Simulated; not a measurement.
## How much do the gradients of ZnS with potassium replacing Zn depend on the method?

Cell: a supercell of ZnS (zinc blende type, F-43m) built from a COD entry, with the ions relaxed around the defect (PBE).

```cif
data_KZn26S27
_symmetry_space_group_name_H-M 'F-43m'
_symmetry_Int_Tables_number 216
_cell_length_a 16.2120
_cell_length_b 16.2120
_cell_length_c 16.2120
_cell_angle_alpha 90.000
_cell_angle_beta 90.000
_cell_angle_gamma 90.000
loop_
_atom_site_label
_atom_site_type_symbol
_atom_site_symmetry_multiplicity
_atom_site_Wyckoff_symbol
_atom_site_fract_x
_atom_site_fract_y
_atom_site_fract_z
K K 4 a 0.5000 0.0000 0.5000
Zn2 Zn 48 h 0.6683 0.0006 0.6683
Zn5 Zn 16 e 0.8335 0.8335 0.6665
Zn9 Zn 16 e 0.1671 0.6671 0.8329
Zn15 Zn 24 f 0.0000 0.6673 0.0000
S28 S 16 e 0.4031 0.0969 0.4031
S30 S 24 g 0.7500 0.0834 0.7500
S32 S 48 h 0.7498 0.9164 0.5836
S41 S 4 d 0.7500 0.7500 0.7500
S45 S 16 e 0.0834 0.5834 0.9166
```

One atom of each set is listed; the run and its k-mesh use a cell of 54 atoms with edges of 11.46, 11.46, 11.46 Å.

First run. Level of theory: DFT, PBE, plane waves and PAW, scalar-relativistic, 420 eV cutoff, Γ-centred 2×2×2 k-points, Fermi–Dirac smearing 0.01 eV, cell charge -1.

| site | V_zz (10²¹ V/m²) | η |
| --- | --- | --- |
| K | 0.00 | – |
| Zn2 | 2.14 | 0.78 |
| Zn5 | 0.38 | 0.00 |
| Zn9 | 0.70 | 0.00 |
| Zn15 | -0.21 | 0.75 |
| S28 | -13.26 | 0.00 |
| S30 | -2.94 | 0.07 |
| S32 | 0.37 | 0.18 |
| S45 | -0.29 | 0.00 |

Second run. The same atoms and settings, except that the functional is r2SCAN and the cutoff is 500 eV.

**Question.** What does the second run give?

**Answer.** 

```csv
site,V_zz,η,change of V_zz
K,0.00,–,0.00
Zn2,2.15,0.81,+0.01
Zn5,0.38,0.00,0.00
Zn9,0.72,0.00,+0.02
Zn15,-0.22,0.75,-0.01
S28,-12.81,0.00,+0.45
S30,-2.97,0.08,-0.03
S32,0.35,0.29,-0.02
S45,-0.28,0.00,+0.01
```

The largest change of V_zz is on S28, from -13.26 to -12.81. In per cent, |V_zz| changes by +1 to +3 on Zn, -3 to +1 on S (all sites that start above 0.5). Other sites without a gradient aren't listed.

The defect repeats with the cell of 54 atoms, so it feels its images: sites between two images don't show the values beside a lone defect, and zeros or small values of η there can come from the images' arrangement. The relaxation keeps the site symmetry -43m of the start, so the impurity can't leave its site; a start off the site could end lower. A uniform background compensates the cell's charge.
For the second run: With these PAW files V_zz is typically within 2 to 3 % of all-electron values, but misses above 10 % occur on Zn.

Of two timed runs behind this (inputs of 54 atoms), the shorter took 89 s of wall time and the longer 94 s, on 4 threads of Arm Neoverse V1. Launch command: `dft run input.yaml --threads 4 --pin off --max-ram 8192MiB --backend cpu --events-out ev --progress --plain --runs-dir out`. The hosts were shared, and the program was a development build.
